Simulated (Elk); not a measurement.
**MnAu (P4/mmm): Fourier components of the computed spin density**

```
Mn Au
1.0
     3.18872    0.00000    0.00000
     0.00000    3.18872    0.00000
     0.00000    0.00000    3.30986
Mn Au
1 1
Direct
  0.50000 0.50000 0.50000
  0.00000 0.00000 0.00000
```

The geometry is a structure from the Materials Project, held fixed and not relaxed.

Functional, mesh and filling: LDA, 9×9×9 k mesh, Fermi–Dirac smearing of 0.03 eV. Elk is version 11.2.3 with local patches, all-electron APW+lo. Site moments are integrated in spheres about the atoms. Seed fields start moments on Mn1↑.

Site moments (μB): Mn1 3.80, Au2 0.08. Cell moment 4.08 μB.

F_M is the Fourier component of the spin density over the cell (no orbital part, no thermal factor), F_c that of the electron density; indices refer to the reciprocal vectors of the cell shown.

```tsv
h k l	equivalent reflections	sin θ/λ (1/Å)	size of F_M (μB/cell)	size of F_c (e/cell)
0 0 0	1	0.000	4.084	104.00
0 0 1	2	0.151	3.023	50.31
1 0 0	4	0.157	2.976	50.06
0 1 1	8	0.218	2.444	83.91
-1 1 0	4	0.222	2.401	83.44
-1 1 1	8	0.268	1.785	44.86
0 0 -2	2	0.302	1.627	74.78
-2 0 0	4	0.314	1.532	73.63
1 0 -2	8	0.340	1.258	41.86
-2 0 1	8	0.348	1.213	41.56
-2 -1 0	8	0.351	1.197	41.46
-1 1 2	8	0.375	1.053	67.88
-1 2 1	16	0.382	1.013	67.25
0 -2 -2	8	0.435	0.723	62.70
2 -2 0	4	0.444	0.689	62.06
0 0 3	2	0.453	0.697	37.73
2 -1 -2	16	0.463	0.607	37.34
-2 -2 1	8	0.469	0.587	37.15
```

One atom carries nearly all of the moment. What form factor |F_M|/|F_M(000)| does (0 1 1) give?

0.60 at sin θ/λ = 0.218 1/Å.

Elk makes no search for lower states. Spin–orbit coupling is left out although heavy atoms are present. The magnetic state is the one that this cell and start allow. It needn't be the compound's measured order, which may need a larger cell or be absent.

The Elk run behind this (2 atoms in its input) needed 74 s on 2 threads of Arm Neoverse V2. The command was `OMP_NUM_THREADS=2 elk`. The host was shared with other jobs, which can slow a run.
